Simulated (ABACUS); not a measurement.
# ScAs under changes of volume

One of the cells (20.391 Å³/atom); the others are scaled copies at fixed shape and fractional positions:

```
As Sc
1.0
     0.00000    2.73200    2.73200
     2.73200    0.00000    2.73200
     2.73200    2.73200    0.00000
As Sc
1 1
Direct
  0.50000 0.50000 0.50000
  0.00000 0.00000 0.00000
```

| Item | Value |
| --- | --- |
| Program | ABACUS 3.10.1 |
| Functional | PBE |
| Potentials or basis | PseudoDojo NC SR 0.4.1 PBE standard |
| Cutoff | 1361 eV |
| Density cutoff | 5442 eV |
| Basis | DZP LCAO (the cutoffs set its grid) |
| k mesh | 8 × 8 × 8 |
| Occupations | fermi-dirac, width 0.05 eV |
| Spin | no spin polarisation |

| volume (Å³/atom) | energy over the lowest point (meV/atom) | pressure (GPa) |
| --- | --- | --- |
| 19.168 | 36.56 | 7.9 |
| 19.576 | 19.39 | 5.6 |
| 19.983 | ? | ? |
| 20.391 | 1.73 | 1.5 |
| 20.799 | 0.00 | -0.2 |
| 21.207 | 2.58 | -1.8 |
| 21.615 | 8.96 | -3.2 |

**Question.** What does the run at 19.983 Å³/atom give?

**Answer.** Energy over the lowest point 8.02 meV/atom; pressure 3.4 GPa.

Worked out: A Birch-Murnaghan fit of order 3 (a polynomial in V^(-2/3)) to the other rows has its minimum at 20.75 Å³/atom with B0 = V·E''(V) = 85 GPa and B' = 4.1. It gives 8.00 meV/atom at 19.983 Å³/atom, against the run's 8.02, and -dE/dV = 3.5 GPa, against 3.4.

Energies are extrapolated to zero smearing.

Caveats: the atomic orbitals were generated for these runs and aren't a published set; the basis of atomic orbitals isn't converged, which shifts pressures, moduli and gaps.

Timing: 7 timed runs behind this (PBE equation of state; inputs of 2 atoms) took 4.7 to 5.5 s of wall time each (median 5 s), on 4 MPI ranks of AMD EPYC 9B14 (Zen 4). Launch command: `OMP_NUM_THREADS=1 mpirun -np 4 abacus > log`. The hosts were shared with other jobs, which can slow a run.
